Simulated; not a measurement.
This script for the levels without and with spin-orbit coupling of SnSe, space group P4/nmm with the program's Python interface holds a mistake.

Script `soc_snse.py`:
```python
"""Levels of SnSe without and with spin-orbit coupling."""

import logging
import sys

import dft as az

logging.basicConfig(stream=sys.stdout, format="%(levelname)s %(message)s")
log = logging.getLogger("dft_job")
log.setLevel(logging.INFO)

WIDTH_EV = 0.05
KMESH = (8, 8, 4)
MAX_ITERATIONS = 55

cell = (
    az.Lattice.from_parameters(2.267795, 2.267795, 5.816274, alpha=90, beta=90, gamma=90)
    .space_group(129, hermann_mauguin="P4/nmm", origin_choice=1)
    .atom("Sn", [0.5, 0.0, 0.372229])
    .atom("Se", [0.5, 0.0, 0.616039])
)

model = (
    cell.calculation()
    .basis(19 * az.Ha)
    .functional(az.Functional.LDA)
    .occupations(az.OccupationsMethod.FERMI_DIRAC, width=WIDTH_EV)  # fractional filling near the Fermi level
    .kpoints(*KMESH)
    .scf(max_iterations=MAX_ITERATIONS)
    .band_table()
)
for label, variant in (("scalar-relativistic", model), ("spin-orbit", model.spin(soc=True))):
    report = variant.run(threads=1, backend="cpu").report
    zero = report["band_edges_ev"][0] if report.get("band_edges_ev") else report["fermi_energy_ev"]
    near = [round(e - zero, 3) for e in report["eigenvalues_ev"][0] if abs(e - zero) < 3]
    print(label)
    print("  band edges (eV):", [round(e, 3) for e in report.get("band_edges_ev") or []] or "none reported")
    print("  levels at k =", report["kpoints_frac"][0], "within 3 eV of the zero:", near)
```

Running `python soc_snse.py` prints:
```text
scalar-relativistic
  band edges (eV): none reported
  levels at k = [0.0, 0.0, 0.0] within 3 eV of the zero: [-2.2, -1.819, 1.831]
spin-orbit
  band edges (eV): none reported
  levels at k = [0.0, 0.0, 0.0] within 3 eV of the zero: [-2.199, -2.199, -1.824, -1.824, 1.841, 1.841]
```

The script ran to its end, but the result can't be trusted. Why?

The fault: the cell is far too small. Mended:

```diff
--- before
+++ after
@@ -12,3 +12,3 @@
 WIDTH_EV = 0.05
-KMESH = (8, 8, 4)
+KMESH = (6, 6, 2)
 MAX_ITERATIONS = 55
@@ -16,3 +16,3 @@
 cell = (
-    az.Lattice.from_parameters(2.267795, 2.267795, 5.816274, alpha=90, beta=90, gamma=90)
+    az.Lattice.from_parameters(4.285327, 4.285327, 10.990692, alpha=90, beta=90, gamma=90)
     .space_group(129, hermann_mauguin="P4/nmm", origin_choice=1)
```

The mended script runs so:

```console
$ python soc_snse.py
scalar-relativistic
  band edges (eV): none reported
  levels at k = [0.0, 0.0, 0.0] within 3 eV of the zero: [-2.311, -2.311, -0.917, 0.938]
spin-orbit
  band edges (eV): none reported
  levels at k = [0.0, 0.0, 0.0] within 3 eV of the zero: [-2.472, -2.472, -2.151, -2.151, -0.877, -0.877, 0.934, 0.934]
```

Notes:
- The cell holds layers, chains or clusters in vacuum, no bulk phase.
- The computed bands are complete only to about 2.4 eV above the Fermi level.
- Points of the mesh across the vacuum add cost only.
- This cell is a computed structure, which may not be the phase found in nature.
- Gaps and levels are Kohn-Sham values on a finite set of k-points.
- With spin-orbit coupling each level holds one electron and, with inversion or at time-reversal points, comes in pairs; a window in energy can cut a split set.
- The whole script took 2.2 min on 1 thread of Arm Neoverse N1, with other jobs on the host, peak memory 1.1 GiB.
